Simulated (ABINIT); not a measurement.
# NbB2 (P6/mmm) in ABINIT: notebook, part 2 of 2

ABINIT 10.8.3 (patched build).

**3. Single point, PBEsol**

Contents of run.abi:

```
pp_dirpath "./"
pseudos "Nb.upf, B.upf"

acell 5.8316948206 5.8316948206 6.247434568
rprim
     1.0000000000     0.0000000000     0.0000000000
    -0.5000000000     0.8660254038     0.0000000000
     0.0000000000     0.0000000000     1.0000000000
ntypat 2
znucl 41 5
natom 3
typat 1 2 2
xred
     0.0000000000     0.0000000000     0.0000000000
     0.6666666667     0.3333333333     0.5000000000
     0.3333333333     0.6666666667     0.5000000000

ecut 1006.821291 eV

kptopt 1
ngkpt 8 8 6
nshiftk 1
shiftk 0.0 0.0 0.0

ixc -116133

nband 14
occopt 3
tsmear 0.00183747

nstep 100
tolvrs 1.0e-10

iomode 3
prtwf 0
prteig 0
prtebands 0
enunit 2
prtden 1
prtvha 1
prtvclmb 1
prtpot 1
prtelf 1
```

Potentials or basis: PseudoDojo NC SR PBEsol v0.4.1 standard.

Started as:

```console
abinit run.abi > log 2>&1
```

run.abo:

```text
.Version 10.8.3 of ABINIT
 Symmetries : space group P6/m m m (#191); Bravais hP (primitive hexag.)
================================================================================
 Values of the parameters that define the memory need of the present run
     intxc =       0    ionmov =       0      iscf =       7    lmnmax =       6
     lnmax =       6     mgfft =      36  mpssoang =       3    mqgrid =    3001
     natom =       3  nloc_mem =       1    nspden =       1   nspinor =       1
    nsppol =       1      nsym =      24    n1xccc =    2501    ntypat =       2
    occopt =       3   xclevel =       2
       mpw =        1992          nfft =       36864          nkpt =          40
================================================================================
================================================================================

--------------------------------------------------------------------------------
------------- Echo of variables that govern the present computation ------------
--------------------------------------------------------------------------------
 -outvars: echo values of preprocessed input variables --------
            acell      5.8316948206E+00  5.8316948206E+00  6.2474345680E+00 Bohr
              amu      9.29063800E+01  1.08110000E+01
             ecut      3.70000000E+01 Hartree
           enunit           2
              ixc     -116133
         kptrlatt        8    0    0      0    8    0      0    0    6
          kptrlen      3.74846074E+01
            natom           3
            nband          14
            ngfft          32      32      36
             nkpt          40
            nstep         100
             nsym          24
           ntypat           2
           occopt           3
        prtebands           0
           prteig           0
           prtelf           1
           prtpot           1
         prtvclmb           1
           prtvha           1
            prtwf           0
            rprim      1.0000000000E+00  0.0000000000E+00  0.0000000000E+00
                      -5.0000000000E-01  8.6602540380E-01  0.0000000000E+00
                       0.0000000000E+00  0.0000000000E+00  1.0000000000E+00
          spgroup         191
           tolvrs      1.00000000E-10
           tsmear      1.83747000E-03 Hartree
            typat      1  2  2
[... 154 lines left out ...]
 frms,max,avg= 2.1873976E-28 4.9464388E-28   0.000E+00  0.000E+00  0.000E+00 e/A
 length scales=  5.831694820600  5.831694820600  6.247434568000 bohr
              =  3.085999997909  3.085999997909  3.305999997750 angstroms
 Fermi (or HOMO) energy (hartree) =   0.57377   Average Vxc (hartree)=  -0.49715
 Eigenvalues (hartree) for nkpt=  40  k points:
 kpt#   1, nband= 14, wtk=  0.00260, kpt=  0.0000  0.0000  0.0000 (reduced coord)
  -1.47345   -0.59957   -0.58281   -0.58281    0.04275    0.41026    0.41061    0.41061
   0.45389    0.61814    0.61814    0.68742    0.68742    0.73173
      occupation numbers for kpt#   1
   2.00000    2.00000    2.00000    2.00000    2.00000    2.00000    2.00000    2.00000
   2.00000    0.00000    0.00000    0.00000    0.00000    0.00000
 prteigrs : prtvol=0 or 1, do not print more k-points.

 Fermi (or HOMO) energy (eV) =  15.61312   Average Vxc (eV)= -13.52824
 Eigenvalues (   eV  ) for nkpt=  40  k points:
 kpt#   1, nband= 14, wtk=  0.00260, kpt=  0.0000  0.0000  0.0000 (reduced coord)
 -40.09465  -16.31521  -15.85917  -15.85917    1.16340   11.16370   11.17321   11.17321
  12.35088   16.82056   16.82056   18.70556   18.70557   19.91139
 prteigrs : prtvol=0 or 1, do not print more k-points.

--- !EnergyTerms
iteration_state     : {dtset: 1, }
comment             : Components of total free energy in Hartree
kinetic             :  2.23948173456661E+01
hartree             :  7.81106550364283E+00
xc                  : -1.55559069483669E+01
Ewald energy        : -5.73071140622543E+01
psp_core            :  2.27901085218644E+00
local_psp           : -3.56979746813584E+01
non_local_psp       :  7.86562144389885E+00
internal            : -6.82104805465854E+01
'-kT*entropy'       : -5.48764243641592E-04
total_energy        : -6.82110293108291E+01
total_energy_eV     : -1.85611666481290E+03
band_energy         : -2.74491052180791E+00
...

 Cartesian components of stress tensor (hartree/bohr^3)
  sigma(1 1)= -4.70671608E-05  sigma(3 2)=  0.00000000E+00
  sigma(2 2)= -4.70671613E-05  sigma(3 1)=  0.00000000E+00
  sigma(3 3)=  8.69574418E-06  sigma(2 1)=  0.00000000E+00

-Cartesian components of stress tensor (GPa)         [Pressure=  8.3790E-01 GPa]
- sigma(1 1)= -1.38476368E+00  sigma(3 2)=  0.00000000E+00
- sigma(2 2)= -1.38476369E+00  sigma(3 1)=  0.00000000E+00
- sigma(3 3)=  2.55837626E-01  sigma(2 1)=  0.00000000E+00

== END DATASET(S) ==============================================================
================================================================================

 -outvars: echo values of variables after computation  --------
            acell      5.8316948206E+00  5.8316948206E+00  6.2474345680E+00 Bohr
           etotal     -6.8211029311E+01
            fcart      1.9238584051E-30  1.1107401680E-30 -0.0000000000E+00
                       7.6954336203E-30 -2.2214803361E-30 -0.0000000000E+00
                      -9.6192920254E-30  1.1107401680E-30 -0.0000000000E+00
            rprim      1.0000000000E+00  0.0000000000E+00  0.0000000000E+00
                      -5.0000000000E-01  8.6602540380E-01  0.0000000000E+00
                       0.0000000000E+00  0.0000000000E+00  1.0000000000E+00
           strten     -4.7067160819E-05 -4.7067161263E-05  8.6957441769E-06
                       0.0000000000E+00  0.0000000000E+00  0.0000000000E+00
           xangst      0.0000000000E+00  0.0000000000E+00  0.0000000000E+00
                       1.5429999990E+00  8.9085146477E-01  1.6529999989E+00
                       2.0242691361E-16  1.7817029295E+00  1.6529999989E+00
             xred      0.0000000000E+00  0.0000000000E+00  0.0000000000E+00
                       6.6666666667E-01  3.3333333333E-01  5.0000000000E-01
                       3.3333333333E-01  6.6666666667E-01  5.0000000000E-01
 Calculation completed.
```

What came out:

- Free energy: -1856.1167 eV
- Pressure: 0.8 GPa
- Band gap on the k mesh: none (metal or under the smearing width)
- Valence electrons inside the program's atomic spheres: Nb 9.49; B 2.79

Stress tensor (GPa, compression positive):
```
 1.38  0.00  0.00
 0.00  1.38  0.00
 0.00  0.00 -0.26
```

Levels at points of the mesh, in eV from the Fermi level:
| k point | band 6 | band 7 | band 8 | band 9 | band 10 | band 11 | band 12 | band 13 |
| --- | --- | --- | --- | --- | --- | --- | --- | --- |
| (0.00, 0.00, 0.00) | -4.45 | -4.44 | -4.44 | -3.26 | 1.21 | 1.21 | 3.09 | 3.09 |
| (0.50, 0.00, 0.00) | -9.90 | -5.37 | -4.62 | -4.35 | 0.26 | 1.67 | 2.56 | 3.17 |
| (0.00, 0.00, 0.50) | -8.76 | -2.05 | -2.05 | -1.85 | -1.85 | -1.28 | -1.28 | 0.55 |
| (0.50, 0.00, 0.50) | -8.28 | -6.40 | -5.98 | -3.50 | 2.10 | 2.93 | 3.56 | 5.06 |
